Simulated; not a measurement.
ZnPt:

```
Pt Zn
1.0
     2.86400    0.00000    0.00000
     0.00000    2.86400    0.00000
     0.00000    0.00000    3.51000
Pt Zn
1 1
Direct
  0.00000 0.00000 0.00000
  0.50000 0.50000 0.50000
```

| Item | Value |
| --- | --- |
| Program | unnamed code |
| Task | relaxation of cell and atoms |
| Functional | LDA |
| Potentials or basis | all-electron LAPW, scalar-relativistic |
| Basis error allowed | 0.001 eV/atom |
| k mesh | 9 × 9 × 8 |
| Occupations | fermi-dirac, width 0.05 eV |
| Spin | no spin polarisation |
| Hubbard terms | Pt d U = 6 eV |

At the start: volume 14.40 Å³/atom.

Question: Where does the relaxation end?

Answer: Over 6 steps the energy falls by 31.9 meV/atom and the volume is 13.56 Å³/atom (-5.8 %); space group P4/mmm (No. 123, to 0.05 Å).

The path:
```tsv
step	energy change (eV)	largest force (eV/Å)	volume (Å³)
1	0.0000	0.0000	28.79
2	-0.0449	0.0000	26.39
3	-0.0626	0.0000	27.23
4	-0.0635	0.0000	27.15
5	-0.0639	0.0000	27.13
6	-0.0639	0.0000	27.13
```

Final structure:
```
CELL_PARAMETERS angstrom
2.84931 0.00000 0.00000
0.00000 2.84931 0.00000
0.00000 0.00000 3.34115
ATOMIC_POSITIONS crystal
Pt 0.00000 0.00000 0.00000
Zn 0.50000 0.50000 0.50000
```

Caveat: U is the effective U less J, on atomic orbitals that reach past the spheres; U without spin polarisation on a metal has little footing; the U is typed as a test and isn't derived for this compound.

Timing: the LDA+U cell relaxation behind this (2 atoms in its input) took 2.1 min (wall time) on one thread of Arm Neoverse V2, with a peak memory of 0.51 GiB. Launch command: `dft run input.yaml --threads 1 --pin off --max-ram 3072MiB --backend cpu --events-out ev --progress --plain --runs-dir out`. The host was shared, so the time is rough. The program was a development build.
